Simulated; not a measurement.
Input and command of a plane-wave DFT calculation:

```yaml
crystal:
  lattice:
    - [2.813, 0.0, 0.0]
    - [0.0, 2.813, 0.0]
    - [0.0, 0.0, 2.813]
  atoms:
    - { symbol: Be, position: [0.0, 0.0, 0.0] }
    - { symbol: Pd, position: [0.5659849023, 0.5659849023, 0.5] }
basis:
  ecutwfc: 500
kpoints:
  mp_grid: { grid: [16, 16, 16] }
hamiltonian:
  xc: r2scan
scf:
  occupations: { method: gaussian, width: 0.15 }
output:
  forces: true
  stress: true
  eigenvalues: true
```

```bash
dft run input.yaml --threads 1 --pin off --max-ram 2560MiB --backend cpu --events-out ev --progress --plain --runs-dir out
```

Processor: Arm Neoverse V1, 1 thread, on a host shared with other jobs.

Q: Estimate time, memory and problem size.

A: About 45 s on 1 thread of Arm Neoverse V1, with other jobs on the host, peak memory 0.61 GiB. It solves 14 bands at 657 k points (the mesh reduced by symmetry) with about 587 plane waves, in 7 SCF iterations.
